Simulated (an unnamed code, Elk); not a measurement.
**SnSb by two all-electron programs**

```
CELL_PARAMETERS angstrom
0.00000 3.06500 3.06500
3.06500 0.00000 3.06500
3.06500 3.06500 0.00000
ATOMIC_POSITIONS crystal
Sn 0.00000 0.00000 0.00000
Sb 0.50000 0.50000 0.50000
```

Atoms are numbered in the order listed.

Conventional cell: a = 6.130 Å, b = 6.130 Å, c = 6.130 Å, α = 90.00°, β = 90.00°, γ = 90.00°. Around Sn (atom 1) lie 6 Sb at 3.06 Å. Sb (atom 2) is surrounded by 6 Sn at 3.06 Å.

The cell is COD entry 9008724, as deposited and not checked against the literature; nothing was relaxed.

No spin–orbit coupling, which matters for the heavy atoms here.

Levels of theory: DFT, PBE, all-electron LAPW, scalar-relativistic (unnamed code); DFT, PBE, all-electron APW+lo, Dirac cores, scalar-relativistic bands (Elk 11.2.3 with local patches).

For LAPW: a Γ-centred 9×9×9 k mesh, Fermi–Dirac smearing of 0.03 eV, basis error target 1 meV/atom, no spin polarisation. Elk uses a Γ-centred 8×8×8 k mesh, Fermi–Dirac smearing of 0.0816 eV, R·Kmax = 8 on the mean sphere radius, lmax = 10.

Levels are in eV from the Fermi level of each run, named by the unnamed code's filling and matched by band index.

Problem. Give the gap or its absence and band levels at some symmetry points as each program finds them.

Solution. Gap: none: with an odd electron count and no spin polarisation the bands can't all be full, a metal in this set-up (in compounds, spin order or a distortion in a larger cell can open a gap).
```tsv
quantity	unnamed code	Elk	difference
third level below zero at Γ (0.000, 0.000, 0.000)	-0.767	-0.731	+0.036
lowest empty level at Γ (0.000, 0.000, 0.000)	4.591	4.646	+0.055
third level below zero at K (0.375, 0.375, 0.750)	-4.650	-4.611	+0.039
highest filled level at K (0.375, 0.375, 0.750)	-1.652	-1.613	+0.039
lowest empty level at K (0.375, 0.375, 0.750)	4.426	4.476	+0.050
third level below zero at L (0.500, 0.500, 0.500)	-8.037	-7.991	+0.046
highest filled level at L (0.500, 0.500, 0.500)	-0.155	-0.122	+0.033
lowest empty level at L (0.500, 0.500, 0.500)	0.934	0.976	+0.042
third empty level at L (0.500, 0.500, 0.500)	1.285	1.327	+0.042
```

Problem. How closely do the listed levels (all under 8 eV) agree, and where least?

Solution. On average within 42 meV; the largest difference is 55 meV, for the lowest empty level at Γ (0.000, 0.000, 0.000). Mesh, smearing or basis can differ between the runs, so the differences give a measure of numerical error and don't rank the programs.

Wall time with 2 atoms in the input: unnamed code, 20 s on one thread (processor not recorded). Time covers all that its run computed. Some hosts were shared, and the unnamed code was a development build.
